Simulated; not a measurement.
# Sensitivity of the gradients in ZnP2O6 to the input

Cell: a refined structure from the COD, taken as it stands.

Space group C2/c (No. 15); a = 9.7340, b = 8.8890, c = 4.9630 Å, β = 108.49°.

| site | Wyckoff | site symmetry | x | y | z |
| --- | --- | --- | --- | --- | --- |
| Zn | 4e | 2 | 0.5000 | 0.6182 | 0.7500 |
| P | 8f | 1 | 0.7123 | 0.9106 | 0.7384 |
| O7 | 8f | 1 | 0.3527 | 0.9948 | 0.5451 |
| O11 | 8f | 1 | 0.8740 | 0.9270 | 0.8403 |
| O15 | 8f | 1 | 0.6490 | 0.7581 | 0.6895 |

One atom of each set is listed; the run and its k-mesh use a cell of 18 atoms with edges of 6.59, 6.59, 4.96 Å.

Reference run. Computed with an electronic-structure code: DFT, PBE, plane waves and PAW, scalar-relativistic, 420 eV cutoff, Γ-centred 4×4×5 k-points, Fermi–Dirac smearing 0.02 eV.

Task: The input is changed as follows: `basis.xc_grid`: not typed → 2; `kpoints.mp_grid.grid`: [4, 4, 5] → [2, 2, 2]; `hamiltonian.dispersion`: not typed → d3bj. What happens to V_zz (10²¹ V/m²) and η?

Result: 

| site | V_zz reference | η reference | V_zz changed | η changed |
| --- | --- | --- | --- | --- |
| Zn | -2.38 | 0.07 | -2.39 | 0.07 |
| P | -7.09 | 0.30 | -7.11 | 0.28 |
| O7 | 14.01 | 0.29 | 13.95 | 0.30 |
| O11 | 8.94 | 0.54 | 8.95 | 0.54 |
| O15 | 9.76 | 0.18 | 9.78 | 0.18 |

The largest change of V_zz is on O7, from 14.01 to 13.95. The dispersion term itself leaves the density as it is. SCF iterations: 8 and 8. In the changed run the k-mesh is coarser than the standard one, yet the gradients stay close to the reference.

On the reference run: The calculated pressure of 8 GPa (PBE) comes partly from the unrelaxed atoms: it is 4.5 GPa once they are relaxed in the same cell. The largest force is 0.8 eV/Å, so the atoms aren't at the calculated equilibrium and relaxing them would move these values.

Time and hardware: 3 timed runs behind this (inputs of 18 atoms) took 8.9 s to 2.4 min of wall time each, on one thread of Arm Neoverse V2. Launch command: `dft run input.yaml --threads 1 --pin off --max-ram 3072MiB --backend cpu --events-out ev --progress --plain --runs-dir out`. The hosts were shared, and the program was a development build.
